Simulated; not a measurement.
# LiC (Immm): a single-point run

The task is a single-point run on LiC (Immm). The structure is shown as the input types it.

Method: DFT PBE, scalar-relativistic, plane waves, PAW.

## 1. The structure to begin with

It takes space group Immm (No. 71, orthorhombic). The conventional cell has a = 2.903 Å, b = 3.864 Å, c = 4.295 Å, α = 90.00°, β = 90.00°, γ = 90.00°. Li (site symmetry mm2) has 6 C at 1.76 to 1.90 Å in its first shell of neighbours. Around C (site symmetry m2m) lie 1 C at 1.01 Å and 2 Li at 1.76 Å.

Structure file:

```xyz
4
Lattice="-1.4515 1.9320 2.1477 1.4515 -1.9320 2.1477 1.4515 1.9320 -2.1477" Properties=species:S:1:pos:R:3 pbc="T T T"
Li    0.0000    1.9320    1.0225
Li    1.4515    0.0000    1.1252
C     0.0000    0.5031    0.0000
C     0.0000    3.3609    0.0000
```

## 2. Input and run

Contents of input.yaml:

```yaml
crystal:
  lattice:
    - [-1.45146318, 1.93204017, 2.14773907]
    - [1.45146318, -1.93204017, 2.14773907]
    - [1.45146318, 1.93204017, -2.14773907]
  atoms:
    - { symbol: Li, position: [0.7380432383, 0.2380432383, 0.5] }
    - { symbol: Li, position: [0.2619567617, 0.7619567617, 0.5] }
    - { symbol: C, position: [0.130208202, 0.0, 0.130208202] }
    - { symbol: C, position: [0.869791798, 0.0, 0.869791798] }
basis:
  ecutwfc: 420
  ecutrho_ratio: 4
kpoints:
  mp_grid: { grid: [12, 12, 12] }
hamiltonian:
  xc: pbe
scf:
  occupations: { method: gaussian, width: 0.05 }
  max_iter: 50
output:
  forces: true
  stress: true
```

Command:

```sh
dft run input.yaml --threads 4 --pin off --max-ram 7168MiB --backend cpu --events-out ev --progress --plain --runs-dir out
```

Q: Will this input give a usable result? If not, why, and what should change?

The program finished normally. It gives a pressure of 173 GPa and a largest force of 37.4 eV/Å, which is large; a structure far from rest gives such values too, whatever the setting.

The structure is squeezed far below its natural size. The shortest distance in the input is 1.01 Å, between atoms 3 (C) and 4 (C).

Remedy: use the intended lattice or bond lengths.

Cost: of two timed runs behind this (inputs of 4 atoms), the shorter took 1.3 s of wall time and the longer 21 s, on 4 threads of Arm Neoverse V2. Among them: PBE single point, 21 s. The hosts were shared with other jobs. The program was a development build.
